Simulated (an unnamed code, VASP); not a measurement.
**Cross-check of Bi2Se3 between VASP and the unnamed code**

Aim: how closely do two programs agree when they are given the same cell, functional and k mesh? The structure shown is the end of the VASP relaxation below.

Program: the unnamed code. Level of theory: plane waves, with VASP 6.6.1 beside it; single point at PBE with D3(BJ) and band structure at PBE with D3(BJ). Results are calculated unless marked as measured.

### 1. The starting structure

The cell holds 5 atoms: 3 Se and 2 Bi. Cell: a = 4.143 Å, b = 4.143 Å, c = 21.966 Å, α = 90.0°, β = 90.0°, γ = 120.0°. It derives from Bi2Se3 (Paraguanajuatite). As first built, before any earlier steps moved the atoms (in the runner's words): kind sheets cut from a layered crystal; sheets 1. Vacuum lies along c.

Coordinates:

```xyz
5
Lattice="4.1430 0.0000 0.0000 -2.0715 3.5879 0.0000 0.0000 0.0000 21.9662" Properties=species:S:1:pos:R:3
Se    0.0000    2.3920   14.4757
Se    2.0715    1.1960   10.9831
Se    0.0000    0.0000    7.4904
Bi    0.0000    0.0000   12.9048
Bi    0.0000    2.3920    9.0614
```

### 2. VASP: relaxation, PBE with D3(BJ)

This run makes the geometry at which the two programs are then compared.

Lines of VASP's logs that name or quote its potential files are left out.

File INCAR:

```
SYSTEM = Bi2Se3
PREC = Normal
ENCUT = 300
EDIFF = 1E-05
NELM = 120
ISMEAR = 0
SIGMA = 0.05
LREAL = .FALSE.
ALGO = Fast
GGA = PE
IVDW = 12
NBANDS = 20
LORBIT = 11
LWAVE = .FALSE.
LCHARG = .FALSE.
KPAR = 2
IBRION = 2
NSW = 40
ISIF = 2
EDIFFG = -0.03
POTIM = 0.4
MAXMIX = 40
IDIPOL = 3
LDIPOL = .TRUE.
DIPOL = 0.5 0.5 0.5
```

File POSCAR:

```
Bi2Se3
1.0
    4.1430000000      0.0000000000      0.0000000000
   -2.0715000000      3.5879432480      0.0000000000
    0.0000000000      0.0000000000     21.9661842666
Se Bi
3 2
Direct
    0.3333333330      0.6666666670      0.6585660980
    0.6666666670      0.3333333330      0.5000000000
    0.0000000000      0.0000000000      0.3414339020
    0.0000000000      0.0000000000      0.5879522560
    0.3333333330      0.6666666670      0.4120477440
```

File KPOINTS:

```
Automatic mesh
0
Gamma
9 9 1
0 0 0
```

Potentials, in the order of the species: Se and Bi (PBE family, release 64).

On the command line:

```bash
> mpirun -np 2 vasp_std
```

Numbers of over 12 decimals in the logs are rounded to 6 here.

The program printed:

```text
[banner, memory and clock lines left out]
running    2 mpi-ranks, on    1 nodes
 distrk:  each k-point on    1 cores,    2 groups
 distr:  one band on    1 cores,    1 groups

 POSCAR found type information on POSCAR SeBi
 POSCAR found :  2 types and       5 ions
 LDA part: xc-table for (Slater+PW92), standard interpolation
 POSCAR, INCAR and KPOINTS ok, starting setup
 FFT: planning ... GRIDC
 FFT: planning ... GRID_SOFT
 FFT: planning ... GRID
 WAVECAR not read
 entering main loop
       N       E                     dE             d eps       ncg     rms          rms(c)
DAV:   1     0.160811604262E+03    0.16081E+03   -0.69266E+03   480   0.662E+02
DAV:   2    -0.978212394656E+00   -0.16179E+03   -0.15809E+03   752   0.153E+02
DAV:   3    -0.203343646355E+02   -0.19356E+02   -0.19118E+02   564   0.615E+01
DAV:   4    -0.210465509692E+02   -0.71219E+00   -0.71038E+00   744   0.132E+01
DAV:   5    -0.210525185125E+02   -0.59675E-02   -0.59654E-02   628   0.122E+00    0.662E+00
RMM:   6    -0.202024135574E+02    0.85010E+00   -0.14040E+00   480   0.423E+00    0.385E+00
RMM:   7    -0.201970258272E+02    0.53877E-02   -0.34148E-01   480   0.234E+00    0.185E+00
RMM:   8    -0.201970531654E+02   -0.27338E-04   -0.34808E-02   483   0.958E-01    0.281E-01
RMM:   9    -0.201973876880E+02   -0.33452E-03   -0.91737E-03   532   0.470E-01    0.187E-01
RMM:  10    -0.201975565165E+02   -0.16883E-03   -0.16575E-03   570   0.194E-01    0.259E-01
RMM:  11    -0.201975052621E+02    0.51254E-04   -0.47937E-04   480   0.113E-01    0.100E-01
RMM:  12    -0.201975215836E+02   -0.16321E-04   -0.92640E-05   468   0.494E-02    0.809E-02
RMM:  13    -0.201975235510E+02   -0.19674E-05   -0.14551E-05   316   0.214E-02
   1 F= -.21787208E+02 E0= -.21787208E+02  d E =-.217872E+02
 curvature:   0.00 expect dE= 0.000E+00 dE for cont linesearch  0.000E+00
 trial: gam= 0.00000 g(F)=  0.378E-02 g(S)=  0.000E+00 ort = 0.000E+00 (trialstep = 0.100E+01)
 search vector abs. value=  0.378E-02
 bond charge predicted
       N       E                     dE             d eps       ncg     rms          rms(c)
DAV:   1    -0.201999791320E+02   -0.24575E-02   -0.75381E-02   556   0.137E+00    0.113E-01
RMM:   2    -0.202001441778E+02   -0.16505E-03   -0.41582E-03   480   0.339E-01    0.489E-02
RMM:   3    -0.202001675444E+02   -0.23367E-04   -0.40344E-04   483   0.122E-01    0.499E-02
RMM:   4    -0.202001784496E+02   -0.10905E-04   -0.14395E-04   483   0.608E-02    0.557E-02
RMM:   5    -0.202001890260E+02   -0.10576E-04   -0.50212E-05   420   0.336E-02    0.697E-02
RMM:   6    -0.202001938983E+02   -0.48724E-05   -0.77532E-06   308   0.158E-02
   2 F= -.21789859E+02 E0= -.21789859E+02  d E =-.265047E-02
 trial-energy change:   -0.002650  1 .order   -0.002632   -0.003782   -0.001483
 step:   1.6450(harm=  1.6450)  dis= 0.01031  next Energy=   -21.790319 (dE=-0.311E-02)
 bond charge predicted
       N       E                     dE             d eps       ncg     rms          rms(c)
DAV:   1    -0.202006124253E+02   -0.42340E-03   -0.31541E-02   508   0.884E-01    0.953E-02
RMM:   2    -0.202007132033E+02   -0.10078E-03   -0.17231E-03   480   0.213E-01    0.937E-02
RMM:   3    -0.202007618767E+02   -0.48673E-04   -0.15811E-04   482   0.751E-02    0.953E-02
RMM:   4    -0.202007989877E+02   -0.37111E-04   -0.35378E-05   375   0.331E-02    0.967E-02
RMM:   5    -0.202009559271E+02   -0.15694E-03   -0.55818E-05   432   0.339E-02    0.106E-01
RMM:   6    -0.202009594867E+02   -0.35596E-05   -0.10408E-05   306   0.178E-02
   3 F= -.21790608E+02 E0= -.21790608E+02  d E =-.340021E-02
 curvature:  -0.82 expect dE=-0.277E-04 dE for cont linesearch -0.292E-07
 trial: gam= 0.00586 g(F)=  0.337E-04 g(S)=  0.000E+00 ort = 0.116E-04 (trialstep = 0.113E+01)
 search vector abs. value=  0.340E-04
 reached required accuracy - stopping structural energy minimisation
```

OUTCAR, selected parts (step 2):

```text
ion  position               nearest neighbor table
   1  0.333  0.667  0.659-   4 2.85   4 2.85   4 2.85
   2  0.667  0.333  0.500-   5 3.07   4 3.07   5 3.07   4 3.07   4 3.07   5 3.07
   3  0.000  0.000  0.341-   5 2.85   5 2.85   5 2.85
   4  0.000  0.000  0.588-   1 2.85   1 2.85   1 2.85   2 3.07   2 3.07   2 3.07
   5  0.333  0.667  0.412-   3 2.85   3 2.85   3 2.85   2 3.07   2 3.07   2 3.07

  LATTYP: Found a hexagonal cell.
 ALAT       =     4.1430000000
 C/A-ratio  =     5.3019995816

 Subroutine GETGRP returns: Found 12 space group operations
 (whereof  6 operations were pure point group operations)

The static configuration has the point symmetry C_3v.
 The point group associated with its full space group is D_3d.

 Found     12 irreducible k-points:

   k-points           NKPTS =     12   k-points in BZ     NKDIM =     12   number of bands    NBANDS=     20

   dimension x,y,z NGX =    18 NGY =   18 NGZ =   96
   dimension x,y,z NGXF=    36 NGYF=   36 NGZF=  192

   ENCUT  =  300.0 eV  22.05 Ry    4.70 a.u.   5.85  5.85 31.02*2*pi/ulx,y,z

   NELECT =      28.0000    total number of electrons

 k-points in reciprocal lattice and weights: Automatic mesh
   0.00000000  0.00000000  0.00000000       0.012
   0.11111111  0.00000000  0.00000000       0.074
   0.22222222 -0.00000000  0.00000000       0.074
   0.33333333 -0.00000000  0.00000000       0.074
   0.44444444 -0.00000000  0.00000000       0.074
   0.11111111  0.11111111  0.00000000       0.074
   0.22222222  0.11111111  0.00000000       0.148
   0.33333333  0.11111111  0.00000000       0.148
   0.44444444  0.11111111  0.00000000       0.074
   0.22222222  0.22222222  0.00000000       0.074
   0.33333333  0.22222222  0.00000000       0.148
   0.33333333  0.33333333  0.00000000       0.025

 Edisp (eV)   -1.58966

 dipolmoment           0.000000      0.000000      0.000000 electrons x Angstroem

 average (electrostatic) potential at core
       1 -59.1524       2 -59.1281       3 -59.1524       4 -68.6827       5 -68.6827

 E-fermi :  -1.4655

 k-point     1 :       0.0000    0.0000    0.0000
  band No.  band energies     occupation
    ...
     10      -2.7469      2.00000
     11      -2.4415      2.00000
     12      -2.3908      2.00000
     13      -2.3907      2.00000
     14      -2.1151      2.00000
     15      -0.8455      0.00000
     16       0.4250      0.00000
     17       0.4250      0.00000
     18       0.9331      0.00000
     19       1.4472      0.00000
    ...

 k-point     2 :       0.1111    0.0000    0.0000
  band No.  band energies     occupation
    ...
     10      -2.9449      2.00000
     11      -2.8918      2.00000
     12      -2.3385      2.00000
     13      -1.9976      2.00000
     14      -1.8058      2.00000
     15      -0.2915      0.00000
     16       0.3344      0.00000
     17       0.6164      0.00000
     18       1.0728      0.00000
     19       1.6258      0.00000
    ...

 k-point     3 :       0.2222   -0.0000    0.0000
  band No.  band energies     occupation
    ...
     10      -3.2451      2.00000
     11      -2.9375      2.00000
     12      -2.4791      2.00000
     13      -2.3601      2.00000
     14      -1.7285      2.00000
     15      -0.0301      0.00000
     16       0.9247      0.00000
     17       0.9390      0.00000
     18       1.5270      0.00000
     19       2.0463      0.00000
    ...

 Edisp (eV)   -1.58965

  Total      -0.30144    -0.30144     0.23641     0.00000    -0.00000     0.00000
  in kB      -1.47909    -1.47909     1.15999     0.00000    -0.00000     0.00000
  external pressure =       -0.60 kB  Pullay stress =        0.00 kB

  energy-cutoff  :      300.00
  volume of cell :      326.52
      direct lattice vectors                 reciprocal lattice vectors
     4.143000000  0.000000000  0.000000000     0.241370987  0.139355604  0.000000000
    -2.071500000  3.587943248  0.000000000     0.000000000  0.278711209  0.000000000
     0.000000000  0.000000000 21.966184267     0.000000000  0.000000000  0.045524520

 POSITION                                       TOTAL-FORCE (eV/Angst)
 -----------------------------------------------------------------------------------
     -0.00000      2.39196     14.47574        -0.000000      0.000000      0.015788
      2.07150      1.19598     10.98309         0.000000      0.000000      0.000000
     -0.00000      0.00000      7.49045         0.000000      0.000000     -0.015788
      0.00000      0.00000     12.90476         0.000000      0.000000      0.013704
     -0.00000      2.39196      9.06142         0.000000     -0.000000     -0.013704
 -----------------------------------------------------------------------------------
    total drift:                                0.000000     -0.000000      0.000000

  FREE ENERGIE OF THE ION-ELECTRON SYSTEM (eV)
  ---------------------------------------------------
  free  energy   TOTEN  =       -21.7906083313 eV

  energy  without entropy=      -21.7906083313  energy(sigma->0) =      -21.79060833

 reached required accuracy - stopping structural energy minimisation

 vacuum level on the upper side and lower side of the slab         4.184         4.184

 total charge
# of ion       s       p       d       tot
------------------------------------------
    1        1.483   2.277   0.018   3.779
    2        1.470   2.330   0.021   3.820
    3        1.483   2.277   0.018   3.779
    4        1.827   1.518   0.155   3.500
    5        1.827   1.518   0.155   3.500
--------------------------------------------------
tot          8.091   9.919   0.367  18.378

[... 3 further parts left out ...]
```

CONTCAR:

```
Bi2Se3
   1.00000000000000
     4.1429999999999998    0.0000000000000000    0.0000000000000000
    -2.0714999999999999    3.5879432480000002    0.0000000000000000
     0.0000000000000000    0.0000000000000000   21.9661842665999991
  Se              Bi
     3     2
Direct
     0.3333333329999988    0.6666666670000012    0.6590009132026085
     0.6666666670000012    0.3333333329999988    0.5000000000000000
     0.0000000000000000    0.0000000000000000    0.3409990867973915
     0.0000000000000000    0.0000000000000000    0.5874829860652261
     0.3333333329999988    0.6666666670000012    0.4125170139347740
```

The data set Bi keeps the semicore shell frozen, which is cheaper and a little less accurate.

### 3. The unnamed code: single point, PBE with D3(BJ)

The unnamed code runs on its default PAW (the set named soft_2) files.

The same cell, functional, mesh and smearing now go to the unnamed code, which takes its cutoff from its data sets.

File input.yaml:

```yaml
crystal:
  lattice:
    - [4.143, 0.0, 0.0]
    - [-2.0715, 3.58794325, 0.0]
    - [0.0, 0.0, 21.96618427]
  atoms:
    - { symbol: Se, position: [0.33333333, 0.66666667, 0.65900091] }
    - { symbol: Se, position: [0.66666667, 0.33333333, 0.5] }
    - { symbol: Se, position: [0.0, 0.0, 0.34099909] }
    - { symbol: Bi, position: [0.0, 0.0, 0.58748299] }
    - { symbol: Bi, position: [0.33333333, 0.66666667, 0.41251701] }
hamiltonian:
  xc: pbe
  pseudopotentials: { kind: paw }
  dispersion: d3bj
kpoints:
  mp_grid: { grid: [9, 9, 1] }
scf:
  occupations: { method: gaussian, width: 0.05 }
  n_extra_bands: 5
efield:
  axis: 3
  dipole_correction: true
  ramp_width: 0.04
output:
  forces: true
  eigenvalues: true
```

On the command line:

```bash
> dft run input.yaml --threads 2 --pin off --max-ram 4608MiB --backend cpu --events-out ev --progress --plain --runs-dir out
```

The program printed:

```text
scf.n_extra_bands = 5 over 39 filled bands (N_el = 78.0): the run solves 44 bands
Engine: dft, aarch64-unknown-linux-gnu
Pseudopotentials: kind: paw
Pseudopotential: Se, paw, valence charge 16, recommended cutoff 420 eV (normal), Se.paw
Pseudopotential: Bi, paw, valence charge 15, recommended cutoff 420 eV (normal), Bi.paw
Functional definition: PBE
  parameter kappa = 0.804
  parameter beta = 0.066725
  exchange = pbe_x(kappa = kappa, mu = beta*pi^2/3)
  correlation = pbe_c(beta = beta)
Crystal: 5 atoms, lattice volume = 326.524 Å³
Basis set: ecut = 420 eV, 6289 PW (Γ), exchange–correlation on 60×60×300 points (8 copies of the dense FFT grid, shifted against one another)
Bands: 44, of which v1, the nominal top of the filled ones, is band 39 counted from 1 (38 counted from 0)
Symmetry: 6 space group operations
k-points: 12 of 81 (time reversal used)
Non-local potential: Se, projectors of the file, l = 0: 2, l = 1: 2, l = 2: 3, l = 3: 1
Non-local potential: Bi, projectors of the file, l = 0: 2, l = 1: 2, l = 2: 2, l = 3: 2
PAW form: soft (Blöchl's): semilocal exchange-correlation on the pseudo side does not see the compensation charge
PAW one-centre angular grid: Se, 590 points (default); XC on 64 Gauss nodes
PAW one-centre angular grid: Bi, 590 points (default); XC on 64 Gauss nodes
Initial density: superposition of atomic densities (neutral atoms: chi_scale 0, normalization atom), corrected by the library's trained network
Initial wavefunctions: pseudopotential atomic-orbital guess
Functional: x = pbe(κ = 0.804, μ = 0.219515), c = pbe(β = 0.066725)
SCF iter   1: F=—  HF=-41203.847664 eV  |F-HF|=—  |Δ(HF+E_count)|=         —  Δρ=8.19e-4  dr2=4.87e-3  ethr=1.77e-3  p=0.000 e·Å  D=3.19e-14 V/Å  ΔV_dip=-0.00 eV  dr2_dipole=6.56e-9  V_vac-E_F(+/−)=5.54/5.54 eV  ⟨swp⟩=10.2  Hψ=2297  notcnv=0
efield: sawtooth ramp at fractional position 0.9800 (placed from the atoms, in the widest stretch of the axis that holds none; the zero of the levels goes with the place), width 0.0400; the density the first Hamiltonian is built on has a dipole p = 0.000 e·Å; the dipole correction subtracts the counter field D = 3.19e-14 V/Å, which shifts the + side's vacuum level by -0.00 eV against the − side's; the planar-averaged density in the ramp window peaks in size at 8.7e-6 e/Å³
preconditioner: auto → Resta (q_TF=auto, 2.149 Å⁻¹)  ε∞=2.7  [insulator: Δε(μ)=0.893 eV  Ē_g=8.290 eV  σ=0.050 eV  W_gap=1.00  n_scr=68 (ndim 8)  ℏωp=10.9 eV  f_vac=0.552  D(μ)=0.00/eV (n_scr^D=0)  ε∞_Penn≈2.7  vacuum switching on, ρ_ref=5.0e-3 e/Å³]
SCF iter   2: F=—  HF=-41203.848128 eV  |F-HF|=—  |Δ(HF+E_count)|=   4.63e-4  Δρ=4.21e-4  dr2=1.22e-3  ethr=6.24e-6  p=0.000 e·Å  D=1.65e-5 V/Å  ΔV_dip=-0.00 eV  dr2_dipole=5.63e-8  V_vac-E_F(+/−)=5.55/5.55 eV  ⟨swp⟩=3.8  Hψ=1319  notcnv=0  defer=3
SCF iter   3: F=—  HF=-41203.848300 eV  |F-HF|=—  |Δ(HF+E_count)|=   1.73e-4  Δρ=2.23e-4  dr2=6.79e-4  ethr=1.57e-6  p=-0.000 e·Å  D=-2.53e-5 V/Å  ΔV_dip=0.00 eV  dr2_dipole=2.40e-7  V_vac-E_F(+/−)=5.52/5.52 eV  ⟨swp⟩=2.9  Hψ=954  notcnv=0  defer=3
SCF iter   4: F=—  HF=-41203.848378 eV  |F-HF|=—  |Δ(HF+E_count)|=   7.82e-5  Δρ=1.12e-4  dr2=4.83e-5  ethr=8.70e-7  p=0.000 e·Å  D=4.95e-5 V/Å  ΔV_dip=-0.00 eV  dr2_dipole=7.48e-7  V_vac-E_F(+/−)=5.52/5.53 eV  ⟨swp⟩=2.0  Hψ=589  notcnv=0  defer=3
SCF iter   5: F=—  HF=-41203.848395 eV  |F-HF|=—  |Δ(HF+E_count)|=   1.65e-5  Δρ=4.29e-5  dr2=5.92e-5  ethr=6.19e-8  p=-0.001 e·Å  D=-3.03e-4 V/Å  ΔV_dip=0.01 eV  dr2_dipole=2.94e-5  V_vac-E_F(+/−)=5.52/5.51 eV  ⟨swp⟩=3.0  Hψ=1053  notcnv=0  defer=3
SCF iter   6: F=—  HF=-41203.848396 eV  |F-HF|=—  |Δ(HF+E_count)|=   1.37e-6  Δρ=3.58e-5  dr2=5.42e-5  ethr=6.19e-8  p=0.001 e·Å  D=2.98e-4 V/Å  ΔV_dip=-0.01 eV  dr2_dipole=2.81e-5  V_vac-E_F(+/−)=5.51/5.52 eV  ⟨swp⟩=2.0  Hψ=605  notcnv=0  defer=3
SCF iter   7: F=—  HF=-41203.848393 eV  |F-HF|=—  |Δ(HF+E_count)|=   3.39e-6  Δρ=1.70e-5  dr2=1.02e-5  ethr=6.19e-8  p=0.000 e·Å  D=1.25e-4 V/Å  ΔV_dip=-0.00 eV  dr2_dipole=5.04e-6  V_vac-E_F(+/−)=5.52/5.52 eV  ⟨swp⟩=1.0  Hψ=516  notcnv=0  defer=3
SCF iter   8: F=—  HF=-41203.848393 eV  |F-HF|=—  |Δ(HF+E_count)|=   2.16e-7  Δρ=5.23e-6  dr2=6.86e-7  ethr=1.31e-8  p=0.000 e·Å  D=2.95e-5 V/Å  ΔV_dip=-0.00 eV  dr2_dipole=3.03e-7  V_vac-E_F(+/−)=5.52/5.52 eV  ⟨swp⟩=1.1  Hψ=517  notcnv=0  defer=3
SCF iter   9: F=-41203.848393 eV  HF=-41203.848393 eV  |F-HF|=1.31e-10  |Δ(HF+E_count)|=   7.94e-8  Δρ=8.20e-7  dr2=6.75e-9  ethr=1.28e-10  p=0.000 e·Å  D=2.88e-6 V/Å  ΔV_dip=-0.00 eV  dr2_dipole=2.02e-9  V_vac-E_F(+/−)=5.52/5.52 eV  ⟨swp⟩=9.4  Hψ=2424  notcnv=0
SCF 1 converged in 9 iterations: F = -41203.848393 eV  dr2 = 6.75e-9
  greatest PAW one-centre occupation: 1.000 electrons in one spin orbital (limit 2), on the Se atom at site 2 (counted from 0), in its partial waves of l = 2
SCF converged after 9 iterations
Free energy (F): -41203.848393 eV
Harris-Foulkes:  -41203.848393 eV  (|F-HF|=1.31e-10)
Internal energy: -41203.848393 eV  (E = F + TS)
E sigma→0 (E₀):  -41203.848393 eV
Fermi energy:    0.757321 eV
Dipole field:    D = -0.000044 V/Å  (p = -0.000080 e·Å, saw-weighted, corrected)
Work function:   Φ+ = 5.5179 eV   Φ− = 5.5169 eV
Levels:          The Fermi level and band energies are counted from a zero that moves with the ramp; work functions are not
--- Per-component energies (eV) ---
  E_band       = -1973.746029
  E_kinetic    = 956.793969
  E_local      = -58249.100466  (includes V_loc(G=0)·N_el)
  E_nonlocal   = -663.350760
  E_hartree    = 28240.222548
  E_xc         = -616.337817
  E_vxc        = -583.906036  (∫ρ·V_xc dr)
  E_paw        = -27059.098119  (= ΣΔE_a)
  E_vpaw       = 85.379464  (= ΣTr[D̂ρ^β])
  E_aug_tail   = -0.002625  (compensation charges beyond the density's cutoff)
  E_efield     = 0.000000  (sawtooth field / dipole correction)
  E_vefield    = 0.000000  (∫n·V_field dr)
  E_ewald      = 16188.614755
  E_disp       = -1.589879  (pairwise vdW)
  E_smearing   = -0.000000  (= −TS)
  E_closure    = 0.000000  (closes the sum)
  Σ components = -41203.848393   (vs F -41203.848393, Δ=0.00e0)
--- Forces (eV/Å), atoms counted from 1 ---
  atom   1  Se    -0.00000000    -0.00000000     0.00143922
  atom   2  Se     0.00000000    -0.00000000     0.00004371
  atom   3  Se     0.00000000     0.00000000    -0.00141501
  atom   4  Bi     0.00000000     0.00000000     0.04013238
  atom   5  Bi    -0.00000000    -0.00000000    -0.04020579
  max |Σ_I F_I| component: 5.48e-6 eV/Å
--- Band table (eV; the first three rows and the last of 12) ---
  k-point 0: bands = [... 35 lower, -0.4082, -0.3530, -0.3530, -0.0676, 1.2017, 2.4652, 2.4652, 2.9685, ... 1 higher]
  k-point 1: bands = [... 35 lower, -0.8484, -0.3021, 0.0375, 0.2335, 1.7545, 2.3771, 2.6561, 3.1137, ... 1 higher]
  k-point 2: bands = [... 35 lower, -0.9056, -0.4421, -0.3244, 0.3080, 2.0152, 2.9686, 2.9773, 3.5667, ... 1 higher]
  k-point 11: bands = [... 35 lower, -1.9345, -0.9810, -0.0651, -0.0651, 2.6779, 3.4369, 3.4369, 4.7324, ... 1 higher]
```

Run time: 12 s. Hardware: 2 threads of Arm Neoverse V2, shared host; peak memory 0.56 GiB.

### 4. Comparison

Known differences besides the potentials themselves: the data sets hold 78 valence electrons in the unnamed code (default PAW (the set named soft_2) files) and 28 in VASP; the cutoff is 420 eV in the unnamed code and 300 eV in VASP (PREC = Normal); VASP leaves aspherical gradient terms in its spheres out (LASPH is not set), the unnamed code keeps them. Total energies have different zeros and are not compared.

Both answers:

```csv
quantity,unnamed code,VASP,difference
gap on the k mesh (eV),0.894,0.883,+0.011
```

At this near-relaxed geometry the largest component of a force difference is 26 meV/Å. A gap on the mesh is an upper bound, since the band edges may lie between its points; neither run holds spin-orbit coupling, which can move the band edges of a compound of Bi. VASP's last cycles still show a density residual of 1e-02, so its state may not be settled.

(Continued in part 2 of 2.)

[Lines on the potential files, build, host, timing and source positions are cut from VASP's logs without a mark.]

[Logs are printed without paths, hosts, clocks, repeated set-up lines and the standing remarks that a program may print on its own settings, such as how far it seeks lower states.]

[Hosts, paths, dates, database ids (printed as entryN), source tags and the programs' standing remarks are cut or masked in the printed files.]
